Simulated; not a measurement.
NiBi:

```xyz
4
Lattice="4.1179 0.0000 0.0000 -2.0590 3.5662 0.0000 0.0000 0.0000 5.2438" Properties=species:S:1:pos:R:3 pbc="T T T"
Bi    2.0590    1.1887    3.9329
Bi    0.0000    2.3775    1.3110
Ni    0.0000    0.0000    0.0000
Ni    0.0000    0.0000    2.6219
```

The cell comes from a database or a generator and needn't be the stable form of this composition.

- Program: an electronic-structure code
- Task: single point
- Functional: PBE
- Potentials or basis: built-in PAW
- Cutoff: 420 eV (not typed: the program's choice for these potentials)
- k mesh: 8 × 8 × 5
- Occupations: fermi-dirac, width 0.05 eV
- Spin: collinear spin, ferromagnetic start
- Starting moments: [0.0, 0.0, 1.0, 1.0] μB

On this cell: pressure 3.1 GPa; largest force under 0.003 eV/Å; net moment 0.00 μB per cell; band gap on the k mesh none (metal or under the smearing width).

The same run follows on a disturbed copy (atoms moved at random, drawn with an rms of 0.05 Å):

```
Bi Ni
1.0
     4.11794    0.00000    0.00000
    -2.05897    3.56624    0.00000
     0.00000    0.00000    5.24381
Bi Ni
2 2
Direct
  0.67639 0.34083 0.75690
  0.34432 0.66991 0.24725
  0.01749 0.01753 0.99706
  0.00331 0.99455 0.49972
```

**Question.** What does the disturbed cell give?

**Answer.** The energy (extrapolated to zero smearing) moves by +4.0 meV/atom; pressure 3.2 GPa; largest force 0.313 eV/Å; net moment 0.00 μB per cell; band gap on the k mesh none (metal or under the smearing width).

Forces in eV/Å, atoms in the order of the input:
```
Bi   0.050 -0.024 -0.308
Bi  -0.056  0.080  0.208
Ni  -0.024 -0.194  0.119
Ni   0.029  0.138 -0.019
```

Stress tensor (GPa, compression positive):
```
 3.41  0.14 -0.02
 0.14  3.65  0.02
-0.02  0.02  2.63
```

Caveats: spin-orbit coupling is left out, which moves the levels of the heavy elements; the starting moments weren't kept.

Of two timed runs behind this (PBE single point; inputs of 4 atoms), the shorter took 15 s of wall time and the longer 1.7 min, on 2 threads of Intel Xeon at 2.7 GHz. Launch command: `dft run input.yaml --threads 2 --pin off --max-ram 5120MiB --backend cpu --events-out ev --progress --plain --runs-dir out`. The hosts were shared, so the times are rough. The program was a development build.
